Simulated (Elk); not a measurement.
# Sb in Elk: single point with PBE

Aim: the single point of Sb with PBE.

Everything below comes from runs of Elk 11.2.3 (patched build). Logs are shortened: lines on timing, memory, paths and dates and some standing lists are left out, and cuts for length are marked.

## Step 1: The cell of the first run

The cell holds a slab with vacuum, 4 atoms: a = 3.160 Å, b = 3.160 Å, c = 24.480 Å, α = 90.00°, β = 90.00°, γ = 90.00°.

## Step 2: Single point, PBE (the (1 0 0) slab of Sb, cut from the database cell, not relaxed)

The input, elk.in:

```
tasks
  0
  33
  43
  53

xctype
  20

rgkmax
  8.0

gmaxvr
  14.0

lmaxapw
  9

lmaxo
  8

nrmtscf
  1.5

nempty
  8

epspot
  1e-06

epsengy
  1e-05

maxscl
  120

stype
  3

swidth
  0.001837466

tforce
  .true.

plot3d
  0 0 0
  1 0 0
  0 1 0
  0 0 1
  12 12 88

tshift
  .false.

sppath
  './'

avec
  5.97153455382 0.00000000000 0.00000000000
  0.00000000000 5.97153455382 0.00000000000
  0.00000000000 0.00000000000 46.26049553084

atoms
  1
  'Sb.in'
  4
  0.0000000000 0.0000000000 0.3063725490   0.000 0.000 0.000
  0.0000000000 0.0000000000 0.4354575163   0.000 0.000 0.000
  0.0000000000 0.0000000000 0.5645424837   0.000 0.000 0.000
  0.0000000000 0.0000000000 0.6936274510   0.000 0.000 0.000

ngridk
  8 8 1
```

The input, Sb.in:

```
 'Sb'                                       : spsymb
 'antimony'                                 : spname
  -51.0000                                  : spzn
   221954.9021                              : spmass
  0.280056E-06    2.6000    44.3358    600    : rminsp, rmt, rmaxsp, nrmt
  17                                        : nstsp
   1   0   1   2.00000  T                   : nsp, lsp, ksp, occsp, spcore
   2   0   1   2.00000  T
   2   1   1   2.00000  T
   2   1   2   4.00000  T
   3   0   1   2.00000  T
   3   1   1   2.00000  T
   3   1   2   4.00000  T
   3   2   2   4.00000  T
   3   2   3   6.00000  T
   4   0   1   2.00000  T
   4   1   1   2.00000  T
   4   1   2   4.00000  T
   4   2   2   4.00000  F
   4   2   3   6.00000  F
   5   0   1   2.00000  F
   5   1   1   1.00000  F
   5   1   2   2.00000  F
   1                                        : apword
    0.1500   0  F                           : apwe0, apwdm, apwve
   0                                        : nlx
   5                                        : nlorb
   0   2                                    : lorbl, lorbord
    0.1500   0  F                           : lorbe0, lorbdm, lorbve
    0.1500   1  F
   1   2                                    : lorbl, lorbord
    0.1500   0  F                           : lorbe0, lorbdm, lorbve
    0.1500   1  F
   2   2                                    : lorbl, lorbord
    0.1500   0  F                           : lorbe0, lorbdm, lorbve
    0.1500   1  F
   2   2                                    : lorbl, lorbord
    0.1500   0  F                           : lorbe0, lorbdm, lorbve
   -1.2137   0  T
   0   2                                    : lorbl, lorbord
    0.1500   0  F                           : lorbe0, lorbdm, lorbve
   -0.4804   0  T
```

Potentials or basis: APW+lo.

Launch:

```
$ OMP_NUM_THREADS=8 elk
```

INFO.OUT:

```text
┌─────────────────────────┐
│ Elk code version 11.2.3 │
└─────────────────────────┘

All units are atomic (Hartree, Bohr, etc.)

┌─────────────────────────────────────────────────┐
│ Ground-state run starting from atomic densities │
└─────────────────────────────────────────────────┘

Lattice vectors :
   5.971534554       0.000000000       0.000000000
   0.000000000       5.971534554       0.000000000
   0.000000000       0.000000000       46.26049553

Reciprocal lattice vectors :
   1.052189391       0.000000000       0.000000000
   0.000000000       1.052189391       0.000000000
   0.000000000       0.000000000      0.1358218332

Unit cell volume      :    1649.613415
Brillouin zone volume :   0.1503686931

Muffin-tin inner radius fraction :   0.1000000000E-01

Nuclei treated as point charges

Species : 1 (Sb)
 parameters loaded from : Sb.in
 name : antimony
 nuclear charge    :   -51.00000000
 electronic charge :    51.00000000
 atomic mass :    221954.9021
 muffin-tin radius :    2.600000000
 number of radial points in muffin-tin :    897
 inner part over the whole radius :   0.9971803578E-02
 number on inner part of muffin-tin    :    646
 approximate nuclear radius :   0.8886795689E-04
 number of mesh points to nuclear radius :    337
 atomic positions (lattice), magnetic fields (Cartesian) :
  1 :   0.00000000  0.00000000  0.30637255    0.00000000  0.00000000  0.00000000
  2 :   0.00000000  0.00000000  0.43545752    0.00000000  0.00000000  0.00000000
  3 :   0.00000000  0.00000000 -0.43545752    0.00000000  0.00000000  0.00000000
  4 :   0.00000000  0.00000000 -0.30637255    0.00000000  0.00000000  0.00000000

Total number of atoms per unit cell :    4
Total muffin-tin volume :    294.4887066
 ratio of muffin-tin to unit cell volume :   0.1785198300

Spin treatment :
 spin-unpolarised

Number of Bravais lattice symmetries :   16
Number of crystal symmetries         :   16
Crystal has inversion symmetry
Real symmetric eigensolver will be used

k-point grid :      8     8     1
k-point offset :    0.000000000       0.000000000       0.000000000
k-point set is reduced with full crystal symmetry group
Total number of k-points :       15

Muffin-tin radius times maximum |G+k| :    8.000000000
 using average radius
Maximum |G+k| for APW functions       :    3.076923077
Maximum (1/2)|G+k|²                   :    4.733727811
Maximum |G| for potential and density :    14.00000000
Constant for pseudocharge density :    9
 order of it for each species :   16
 order of it for pair densities of each species (exact exchange by exxq0 0: 18) :   13
Radial integration step length :    1

G-vector grid sizes :     27    27   210
Number of G-vectors :    76431

Maximum angular momentum used for
 APW functions            :    9
 outer part of muffin-tin :    8
 inner part of muffin-tin :    2

Total nuclear charge    :   -204.0000000
Total core charge       :    144.0000000
Total valence charge    :    60.00000000
Total excess charge     :    0.000000000
Total electronic charge :    204.0000000

Effective Wigner radius, rₛ :    1.245148456

Number of empty states         :     32
Total number of valence states :     63
Total number of core states    :    144

Third-order local-orbitals added for an l without core states : T
Total number of local-orbitals :     60

Exchange-correlation functional :     20     0     0
[... 21 lines left out ...]

Energies :
 Fermi                       :    -0.50813162985917E-01
 sum of occupied eigenvalues :     -15761.643017995
 electron kinetic            :      27364.519756690
 core electron kinetic       :      26778.868093583
 Coulomb                     :     -52617.808305446
 Coulomb potential           :     -42210.870104110
 nuclear-nuclear             :      4578.8006952645
 electron-nuclear            :     -72205.259471536
 Madelung                    :     -31512.373253391
 xc potential                :     -915.29267057547
 exchange                    :     -671.76885889866
 correlation                 :     -11.016824866175
 electron entropic           :    -0.79961506536091E-03
 total energy                :     -25936.075032136

Density of states at Fermi energy :    73.29349998
 (states/Hartree/unit cell)

Estimated indirect band gap :   0.6042353495E-03
 from k-point 3 to k-point 10
Estimated direct band gap   :   0.1342182706E-02
 at k-point 3

Charges :
 core                        :    144.0000000
 valence                     :    60.00000000
 interstitial                :    8.645421199
 muffin-tins (core leakage)
  species : 1 (Sb)
   atom 1                    :    48.79802642     (  0.7861150627E-03)
   atom 2                    :    48.87926298     (  0.7898976953E-03)
   atom 3                    :    48.87926298     (  0.7898976953E-03)
   atom 4                    :    48.79802642     (  0.7861150627E-03)
 total in muffin-tins        :    195.3545788
 total calculated charge     :    203.9967733
 total charge                :    204.0000000
 error                       :   0.3226665061E-02

┌─────────────────┐
│ Loop number : 2 │
└─────────────────┘

Energies :
 Fermi                       :    -0.49648154883695E-01
 sum of occupied eigenvalues :     -15761.416973538
 electron kinetic            :      27364.767577285
 core electron kinetic       :      26778.969835878
 Coulomb                     :     -52617.817410159
 Coulomb potential           :     -42212.516234680
 nuclear-nuclear             :      4578.8006952645
 electron-nuclear            :     -72203.628879189
 Madelung                    :     -31511.559292819
 xc potential                :     -913.66831614399
 exchange                    :     -671.76951815716
 correlation                 :     -11.016676768234
 electron entropic           :    -0.82240480666184E-03
 total energy                :     -25935.836850204

Density of states at Fermi energy :    75.93622249
 (states/Hartree/unit cell)

Estimated indirect band gap :   0.3974218840E-02
 from k-point 10 to k-point 3
Estimated direct band gap   :   0.4154096458E-02
 at k-point 10

Charges :
 core                        :    144.0000000
 valence                     :    60.00000000
 interstitial                :    8.645138337
 muffin-tins (core leakage)
  species : 1 (Sb)
   atom 1                    :    48.80478943     (  0.7858678771E-03)
   atom 2                    :    48.87264140     (  0.7896937616E-03)
   atom 3                    :    48.87264140     (  0.7896937616E-03)
   atom 4                    :    48.80478943     (  0.7858678771E-03)
 total in muffin-tins        :    195.3548617
 total calculated charge     :    203.9967743
 total charge                :    204.0000000
 error                       :   0.3225674610E-02

RMS change in Kohn-Sham potential (target) :   0.1102592277     (  0.1000000000E-05)
Absolute change in total energy (target)   :   0.2381819315     (  0.1000000000E-04)

[... 14 loops left out; their totals and residuals stand in TOTENERGY.OUT and RMSDVS.OUT ...]

┌──────────────────┐
│ Loop number : 17 │
└──────────────────┘

Energies :
 Fermi                       :     0.30134985005932E-01
 sum of occupied eigenvalues :     -15746.368470646
 electron kinetic            :      27365.759231213
 core electron kinetic       :      26777.204068634
 Coulomb                     :     -52617.445840998
 Coulomb potential           :     -42220.882874064
 nuclear-nuclear             :      4578.8006952645
 electron-nuclear            :     -72194.222050959
 Madelung                    :     -31507.004403966
 xc potential                :     -891.24482779555
 exchange                    :     -671.83546348268
 correlation                 :     -11.013881222344
 electron entropic           :    -0.94599700906401E-03
 total energy                :     -25934.536900487

Density of states at Fermi energy :    88.20319308
 (states/Hartree/unit cell)

Estimated indirect band gap :   0.2820082944E-02
 from k-point 11 to k-point 3
Estimated direct band gap   :   0.3101251799E-02
 at k-point 3

Charges :
 core                        :    144.0000000
 valence                     :    60.00000000
 interstitial                :    8.511987724
 muffin-tins (core leakage)
  species : 1 (Sb)
   atom 1                    :    48.86246211     (  0.7717553690E-03)
   atom 2                    :    48.88154403     (  0.7729400475E-03)
   atom 3                    :    48.88154403     (  0.7729400475E-03)
   atom 4                    :    48.86246211     (  0.7717553690E-03)
 total in muffin-tins        :    195.4880123
 total calculated charge     :    203.9968426
 total charge                :    204.0000000
 error                       :   0.3157438919E-02

RMS change in Kohn-Sham potential (target) :   0.9852138101E-07 (  0.1000000000E-05)
Absolute change in total energy (target)   :   0.9275245247E-05 (  0.1000000000E-04)

Convergence targets achieved

┌──────────────────┐
│ Loop number : 18 │
└──────────────────┘

Energies :
 Fermi                       :     0.30134961316888E-01
 sum of occupied eigenvalues :     -15746.368477606
 electron kinetic            :      27365.759223623
 core electron kinetic       :      26777.204064449
 Coulomb                     :     -52617.445842513
 Coulomb potential           :     -42220.882858714
 nuclear-nuclear             :      4578.8006952645
 electron-nuclear            :     -72194.222068656
 Madelung                    :     -31507.004413156
 xc potential                :     -891.24484251488
 exchange                    :     -671.83546347808
 correlation                 :     -11.013881228984
 electron entropic           :    -0.94599654086731E-03
 total energy                :     -25934.536909594

Density of states at Fermi energy :    88.20312289
 (states/Hartree/unit cell)

Estimated indirect band gap :   0.2820085667E-02
 from k-point 11 to k-point 3
Estimated direct band gap   :   0.3101256459E-02
 at k-point 3

Charges :
 core                        :    144.0000000
 valence                     :    60.00000000
 interstitial                :    8.511987477
 muffin-tins (core leakage)
  species : 1 (Sb)
   atom 1                    :    48.86246210     (  0.7717553572E-03)
   atom 2                    :    48.88154416     (  0.7729400418E-03)
   atom 3                    :    48.88154416     (  0.7729400418E-03)
   atom 4                    :    48.86246210     (  0.7717553572E-03)
 total in muffin-tins        :    195.4880125
 total calculated charge     :    203.9968426
 total charge                :    204.0000000
 error                       :   0.3157438909E-02

┌──────────────────────────────┐
│ Self-consistent loop stopped │
└──────────────────────────────┘

Warning : core states of species 1 leak from the muffin-tin :   0.7729400418E-03

Wrote STATE.OUT

Warning : forces can be off the total's slope at a low rgkmax or by a GGA

Forces :
 species :    1 (Sb)
  atom :    1
   Hellmann-Feynman          :     0.00000000   -0.00000000   -0.30041427
   IBS                       :    -0.00000000    0.00000000    0.31091967
   total force               :    -0.00000000    0.00000000    0.01050539
   total magnitude           :     0.01050539
  atom :    2
   Hellmann-Feynman          :    -0.00000000    0.00000000    0.09470973
   IBS                       :     0.00000000   -0.00000000   -0.10371622
   total force               :     0.00000000   -0.00000000   -0.00900649
   total magnitude           :     0.00900649
  atom :    3
   Hellmann-Feynman          :     0.00000000    0.00000000   -0.09470973
   IBS                       :    -0.00000000   -0.00000000    0.10371622
   total force               :    -0.00000000    0.00000000    0.00900649
   total magnitude           :     0.00900649
  atom :    4
   Hellmann-Feynman          :     0.00000000    0.00000000    0.30041427
   IBS                       :     0.00000000   -0.00000000   -0.31091967
   total force               :     0.00000000   -0.00000000   -0.01050539
   total magnitude           :     0.01050539
```

It took 37 s on 8 threads of Arm Neoverse V2, shared host; peak memory 0.65 GiB.

Results:

```yaml
Free_energy: -705714.7010 eV
Largest_force: 0.540 eV/Å
Band_gap_on_the_k_mesh: none (metal or under the smearing width)
Work_function: 4.43 eV
Density_of_states_at_the_Fermi_level: 3.24 states/eV per cell
```

Forces in eV/Å, atoms in the order of the input:
```
Sb   0.000  0.000  0.540
Sb   0.000  0.000 -0.463
Sb   0.000  0.000  0.463
Sb   0.000  0.000 -0.540
```

Caveat: levels beside a vacuum are less certain in this program; with lmaxo under 10 this program's forces and energies of distorted or low-symmetry cells aren't converged; forces at this basis size can be off by some per cent; some core charge leaks from the spheres.
